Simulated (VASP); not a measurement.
Set up this calculation in VASP 6.6.1, as the native input.

```yaml
Task: single point
Functional: r2SCAN
Potentials_or_basis: VASP PAW PBE potentials, release 64 (Ba_sv, O)
Cutoff: 520 eV
k_mesh: 10 × 10 × 10
Occupations: gaussian, width 0.02 eV
Spin: no spin polarisation
Dipole_correction: no
Further_INCAR_settings: ALGO = Normal; EDIFF = 1e-06; NBANDS = 18
```

Crystal: BaO2.

```
Ba O
1.0
    -1.87246    1.87246    3.33877
     1.87246   -1.87246    3.33877
     1.87246    1.87246   -3.33877
Ba O
1 2
Direct
  0.00000 0.00000 0.00000
  0.39070 0.39070 0.00000
  0.60930 0.60930 0.00000
```

The cell isn't the ideal one: functional r2SCAN, strained and moved within the space group.

These files were run (other wordings do the same):

POSCAR

```
BaO2
1.0
   -1.8724590720      1.8724590720      3.3387655370
    1.8724590720     -1.8724590720      3.3387655370
    1.8724590720      1.8724590720     -3.3387655370
Ba O
1 2
Direct
    0.0000000000      0.0000000000      0.0000000000
    0.3907000000      0.3907000000      0.0000000000
    0.6093000000      0.6093000000      0.0000000000
```

INCAR.step1

```
ALGO     = Normal         # electronic algorithm
EDIFF    = 1E-4           # SCF threshold, eV
ENCUT    = 520            # plane-wave cutoff, eV
GGA      = PE             # functional
ISMEAR   = 0              # smearing method
LASPH    = True           # aspherical terms in the spheres
LCHARG   = False          # write CHGCAR
LREAL    = False          # projectors in reciprocal space
LWAVE    = True           # write WAVECAR
NBANDS   = 18             # bands
NELM     = 100            # most SCF steps
PREC     = Accurate       # precision mode
SIGMA    = 0.02           # smearing width, eV
```

INCAR.step2

```
ALGO     = Normal         # electronic algorithm
EDIFF    = 1E-6           # SCF threshold, eV
ENCUT    = 520            # plane-wave cutoff, eV
ISIF     = 2              # what is computed and relaxed
ISMEAR   = 0              # smearing method
ISTART   = 1            
LASPH    = True           # aspherical terms in the spheres
LCHARG   = False          # write CHGCAR
LMIXTAU  = True         
LREAL    = False          # projectors in reciprocal space
LWAVE    = False          # write WAVECAR
METAGGA  = R2SCAN         # meta-GGA
NBANDS   = 18             # bands
NELM     = 100            # most SCF steps
PREC     = Accurate       # precision mode
SIGMA    = 0.02           # smearing width, eV
```

KPOINTS

```
k-points
0
Gamma
  10 10 10
```

Potentials or basis: VASP PAW PBE potentials, release 64 (Ba_sv, O).

The run is started by

```console
$ cat potpaw_PBE.64/Ba_sv/POTCAR potpaw_PBE.64/O/POTCAR > POTCAR
$ cp INCAR.step1 INCAR
$ mpirun -np 1 vasp_std > vasp.out
$ cp INCAR.step2 INCAR
$ mpirun -np 1 vasp_std > vasp.out
```

Results of the run:

```yaml
Pressure: 8.5 GPa
Largest_force: 0.624 eV/Å
Band_gap_on_the_k_mesh: 2.51 eV, direct
```

Caveat: the PAW data sets were made with another functional, which shifts forces and pressure a little; spin-orbit coupling is left out, which moves the levels of the heavy elements.

Run time: 3.2 min on 1 thread of AMD EPYC 9R45 96-Core Processor (Zen 5) (shared host), peak memory 0.21 GiB.
